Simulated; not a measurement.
Runs of the program on Hf. Symmetry: P6_3/mmc, No. 194, hexagonal system. The conventional cell has a = 3.197 Å, b = 3.197 Å, c = 5.058 Å, α = 90.00°, β = 90.00°, γ = 120.00°. Around Hf (site symmetry -6m2) lie 12 Hf at 3.13 to 3.20 Å.

```tsv
task	level	potentials or basis	cell	cutoff (eV)	basis error allowed	pressure (GPa)
single point	PBEsol	all-electron LAPW, scalar-relativistic	strain_xy = 0	213	0.001 eV/atom	-3.9
band structure	PBEsol	all-electron LAPW, scalar-relativistic	as given	213	0.001 eV/atom	-3.9
band structure	PBEsol	all-electron LAPW, non-relativistic	as given	208	0.001 eV/atom	1.0
band structure	PBE	all-electron LAPW, scalar-relativistic	as given	213	0.001 eV/atom	0.6
band structure	PBEsol	all-electron LAPW, inner shells corrected to Dirac's equation	as given	213	0.001 eV/atom	-3.9
band structure	r2SCAN	all-electron LAPW, scalar-relativistic	as given	213	0.001 eV/atom	(a)
band structure	PBEsol	all-electron PAW datasets made for the crystal	as given	400	-	-3.9
band structure	LDA	all-electron LAPW, scalar-relativistic	as given	213	0.001 eV/atom	-7.8
```

Alike in all rows: no spin polarisation; k mesh 10 × 10 × 5; smearing fermi-dirac 0.05 eV.

Task: Estimate the missing entries.

Result: (a) -0.3.

Caveats: relativity is left out, which matters for the heavier elements (some runs).

The runs don't all hold the same shells in valence.

Wall times with 2 atoms in the input: PBEsol single point, 17 s; PBEsol band structure (4 runs), 26 to 29 s each; LDA band structure, 28 s; PBE band structure, 29 s; r2SCAN band structure, 32 s. They ran on one thread of Arm Neoverse V1. This isn't a like-for-like benchmark. The hosts were shared with other jobs. The program was a development build.
